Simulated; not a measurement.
## A run on Ti3C2 that went wrong

The input below was meant for crystalline Ti3C2, with PBE, plane waves and PAW.

```yaml
crystal:
  lattice:
    - [3.0666049652, 0.0, 0.0]
    - [-1.5333024826, 2.6557578032, 0.0]
    - [0.0, 0.0, 15.11715007]
  atoms:
    - { symbol: Ti, position: [0.3333333333, 0.6666666667, 0.84387771] }
    - { symbol: Ti, position: [0.6666666667, 0.3333333333, 0.34387771] }
    - { symbol: Ti, position: [0.6666666667, 0.3333333333, 0.15612229] }
    - { symbol: Ti, position: [0.3333333333, 0.6666666667, 0.65612229] }
    - { symbol: Ti, position: [0.0, 0.0, 0.0] }
    - { symbol: Ti, position: [0.0, 0.0, 0.5] }
    - { symbol: C, position: [0.6666666667, 0.3333333333, 0.91410376] }
    - { symbol: C, position: [0.3333333333, 0.6666666667, 0.41410376] }
    - { symbol: C, position: [0.6666666667, 0.3333333333, 0.58589624], spin: 2.0 }
    - { symbol: C, position: [0.3333333333, 0.6666666667, 0.08589624] }
basis:
  ecutwfc: 420
kpoints:
  mp_grid: { grid: [12, 12, 4] }
hamiltonian:
  xc: pbe
scf:
  occupations: { method: gaussian, width: 0.1 }
output:
  forces: true
  stress: true
  eigenvalues: true
  populations: true
magnetization:
  spin_polarized: false
```

Command:

```bash
dft run input.yaml --threads 2 --pin off --max-ram 5120MiB --backend cpu --events-out ev --progress --plain --runs-dir out
```

From the log:

```text
Error: inconsistent input (magnetization.spin_polarized): false but per-atom `spin:`, `per_species`, `initial_magnetization`, `magnetic_field`, or `spin_locking` is set
```

Problem. Which fault does the input hold?
A. Too few SCF iterations allowed
B. An atom left out of the cell, with fixed occupations
C. Starting moments without spin polarisation
D. One k-point for a metal
E. Fixed occupations on a metal

Solution. C. Moments need two spin channels. The cure is the moments removed, as this run is meant to be without spin (a magnetic crystal would need spin polarisation switched on instead).

Mended input, as a difference:

```diff
 crystal:
   atoms:
-    - { symbol: C, position: [0.6666666667, 0.3333333333, 0.58589624], spin: 2.0 }
+    - { symbol: C, position: [0.66666667, 0.33333333, 0.58589624] }
-magnetization:
-  spin_polarized: false
```

Result of the mended run: a pressure of 0.72 GPa, a largest force of 0.039 eV/Å, no gap.

Time of the mended run: 22 s on 2 threads of Intel(R) Xeon(R) Processor @ 2.70GHz, on a shared host, peak memory 0.64 GiB.